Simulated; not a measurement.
## NaBS₂O₈, one structure, two calculations

Cell: a computed structure from the Materials Project (it need not be an observed phase).

```xyz
24
Lattice="5.5528 0.0000 0.0000 0.0000 7.6875 0.0000 -2.5238 0.0000 7.4712" Properties=species:S:1:pos:R:3 pbc="T T T"
Na    0.8836    4.3592    5.6034
Na    2.1455    3.3283    1.8678
B    -0.6310    7.3651    1.8678
B    -1.8929    0.3224    5.6034
S    -0.5316    1.7158    3.7069
S     4.8225    1.7158    0.0287
S     3.5606    5.9717    3.7643
S    -1.7935    5.9717    7.4425
O     3.7947    2.1907    3.1199
O     0.4962    2.1907    0.6157
O    -0.7657    5.4968    4.3513
O     2.5328    5.4968    6.8555
O    -0.0017    0.4680    2.9440
O     4.2926    0.4680    0.7917
O     3.0307    7.2195    4.5273
O    -1.2636    7.2195    6.6796
O    -0.7718    1.1822    5.1381
O     2.5389    1.1822    6.0687
O     3.8008    6.5053    2.3331
O     0.4901    6.5053    1.4025
O     0.5708    2.6402    3.8156
O     1.1964    2.6402    7.3913
O     2.4583    5.0473    3.6557
O     1.8327    5.0473    0.0799
```

Atoms are numbered from 1 in the order listed; like atoms form one site, named after its first atom.

First run. All values are calculated (DFT, PBE, plane waves and PAW, scalar-relativistic, 420 eV cutoff, Γ-centred 5×3×4 k-points, Fermi–Dirac smearing 0.02 eV), not measured.

```
site  atom  V_zz (10²¹ V/m²)     η
  Na     1             -0.69  0.15
   B     3              0.31  0.25
   S     5             -5.80  0.64
  O9     9             12.46  0.05
 O13    13             16.08  0.36
 O17    17             15.83  0.41
 O21    21             12.91  0.13
```

Second run. The same atoms and settings, except that the gradients are read without the response of the frozen cores to their surroundings (frozen_core: stored), which the first run includes.

**Question.** Given the first result, estimate the second.

**Answer.** 

| site | atom | V_zz | η | change of V_zz |
| --- | --- | --- | --- | --- |
| Na | 1 | -0.68 | 0.15 | +0.01 |
| B | 3 | 0.34 | 0.24 | +0.03 |
| S | 5 | -5.74 | 0.64 | +0.06 |
| O9 | 9 | 12.86 | 0.05 | +0.40 |
| O13 | 13 | 16.53 | 0.36 | +0.45 |
| O17 | 17 | 16.27 | 0.41 | +0.44 |
| O21 | 21 | 13.33 | 0.13 | +0.42 |

The largest change of V_zz is on O13, from 16.08 to 16.53. In per cent, |V_zz| changes by -1 on Na, -1 on S, +3 on O (all sites that start above 0.5).

The largest force is 0.3 eV/Å, so the atoms aren't at the calculated equilibrium and relaxing them would move these values.

Of two timed runs behind this (inputs of 24 atoms), the shorter took 40 s of wall time and the longer 47 s, on one thread of Intel Xeon Platinum 8375C (Ice Lake). Launch command: `dft run input.yaml --threads 1 --pin off --max-ram 2560MiB --backend cpu --events-out ev --progress --plain --runs-dir out`. The hosts were shared, and the program was a development build.
